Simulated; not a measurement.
The system is SbAs.

```xyz
2
Lattice="2.0327 1.1736 3.7166 -2.0327 1.1736 3.7166 0.0000 -2.3472 3.7166" Properties=species:S:1:pos:R:3 pbc="T T T"
Sb    0.0000    0.0000    8.5954
As    0.0000    0.0000    2.5544
```

The cell is a database's computed one.

```yaml
Program: an electronic-structure code
Task: relaxation of cell and atoms
Functional: BLYP
Dispersion: D4
Potentials_or_basis: built-in PAW
Cutoff: "420 eV (not typed: the program's choice for these potentials)"
k_mesh: 8 × 8 × 8
Occupations: fermi-dirac, width 0.05 eV
Spin: no spin polarisation
```

At the start: volume 26.60 Å³/atom.

Problem. How do energy, volume and symmetry change on relaxing?

Solution. It ends after 5 steps and the volume is 26.15 Å³/atom (-1.7 %); space group R3m (No. 160, to 0.05 Å).

Step by step:
```tsv
step	energy change (eV)	largest force (eV/Å)	volume (Å³)
1	0.0000	0.1681	53.20
2	-0.0012	0.2163	52.12
3	-0.0067	0.0378	52.45
4	-0.0070	0.0033	52.30
5	-0.0069	0.0033	52.30
```

Final structure:
```
CELL_PARAMETERS angstrom
2.04279 1.17941 3.61804
-2.04279 1.17941 3.61804
0.00000 -2.35881 3.61804
ATOMIC_POSITIONS crystal
Sb 0.76865 0.76865 0.76865
As 0.23135 0.23135 0.23135
```

Caveat: the plane-wave basis is chosen anew once the cell has moved, so the energies of steps on either side of that aren't comparable; pairwise dispersion overbinds metals, which lowers pressure and volume; the PAW data sets come from PBE, with cores solved anew for the run's functional, which leaves a small shift of forces and pressure.

Cost: the BLYP+D4 cell relaxation behind this (2 atoms in its input) took 30 s on 2 threads of Intel Xeon at 2.5 GHz (Skylake/Cascade Lake), with a peak memory of 0.45 GiB. Launch command: `dft run input.yaml --threads 2 --pin off --max-ram 5632MiB --backend cpu --events-out ev --progress --plain --runs-dir out`. The host was shared with other jobs. The program was a development build.
